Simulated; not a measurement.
**Response of LaMg to small distortions**

```xyz
2
Lattice="3.9650 0.0000 0.0000 0.0000 3.9650 0.0000 0.0000 0.0000 3.9650" Properties=species:S:1:pos:R:3 pbc="T T T"
La    1.9825    1.9825    1.9825
Mg    0.0000    0.0000    0.0000
```

Atoms are numbered in the order listed.

The cell is COD entry 9008820, as deposited and not checked against the literature; nothing was relaxed.

No spin–orbit coupling, which matters for the heavy atoms here.

Computed with an electronic-structure code, DFT, PBE, all-electron LAPW, scalar-relativistic.

Sampling and basis: a Γ-centred 8×8×8 k mesh, Fermi–Dirac smearing of 0.03 eV, basis error target 0.5 meV/atom, no spin polarisation.

The unchanged cell is at 0.09 GPa, so energy changes include a term −P ΔV where the volume moves.

In a metal, stresses and small energies carry noise from the k mesh.

x, y and z are the Cartesian axes of the cell as listed; fractional coordinates follow a strain, and an engineering shear is twice the off-diagonal strain component.

With x and y strained by -2 %, z held: energy change +7 meV/atom; stress change (xx, yy, zz, yz, xz, xy) 1.60, 1.60, 1.25, 0.00, 0.00, 0.00 GPa, compression positive.

(1) With this change (z strained by -2 % at fixed volume), what becomes of the energy and stress?

With atom 2 (Mg) moved by (0.0289, 0.0289, 0.0289) Å: energy change +2 meV/atom; stress change (xx, yy, zz, yz, xz, xy) 0.02, 0.02, 0.02, 0.02, 0.02, 0.02 GPa, compression positive; change of the force on Mg2 (-0.082, -0.082, -0.082) eV/Å.

(2) What force constant does this one finite step give for Mg2 along its displacement (all its periodic images move with it)?

Answers

(1) Energy change +1 meV/atom; stress change (xx, yy, zz, yz, xz, xy) -0.17, -0.17, 0.35, 0.00, 0.00, 0.00 GPa, compression positive.

(2) k = −ΔF·u/|u|² = 2.86 eV/Å², so the force pulls the atom back.

Time and hardware: 4 timed runs behind this (inputs of 2 atoms) took 8.8 to 12 s of wall time each, on one thread (processor not recorded). The program was a development build.
